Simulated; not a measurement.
Si: the effect of functional

The system is Si.

```
Si
1.0
     0.00000    2.66629    2.66629
     2.66629    0.00000    2.66629
     2.66629    2.66629    0.00000
Si
2
Direct
  0.50000 0.50000 0.50000
  0.75000 0.75000 0.75000
```

The cell isn't the ideal one: volume scaled by 0.94.

Alike in all runs:

| Quantity | Value |
| --- | --- |
| Program | unnamed code |
| Task | single point |
| Potentials or basis | built-in PAW |
| k mesh | 8 × 8 × 8 |
| Occupations | fermi-dirac, width 0.05 eV |
| Spin | no spin polarisation |

```csv
functional,cutoff,gap on the mesh (eV),pressure (GPa)
PBE,420 eV (not typed: the program's choice for these potentials),0.52,8.0
LDA,420 eV (not typed: the program's choice for these potentials),0.43,4.1
r2SCAN,500 eV (not typed: the program's choice for these potentials),?,?
```

**Question.** What does the run with functional r2SCAN give?

**Answer.** gap on the mesh 0.71 eV; pressure 6.9 GPa.

Caveats: the PAW data sets come from PBE, with cores solved anew for the run's functional, which leaves a small shift of forces and pressure (some runs).

A k mesh can miss the band edges.

Wall time of the runs with 2 atoms in the input: PBE single point, 0.41 s; LDA single point, 0.61 s; r2SCAN single point, 1.5 s. They ran on 2 threads of Intel Xeon Platinum 8488C (Sapphire Rapids). Each time covers all that its run computed. The hosts were shared, so the times are rough. The program was a development build.
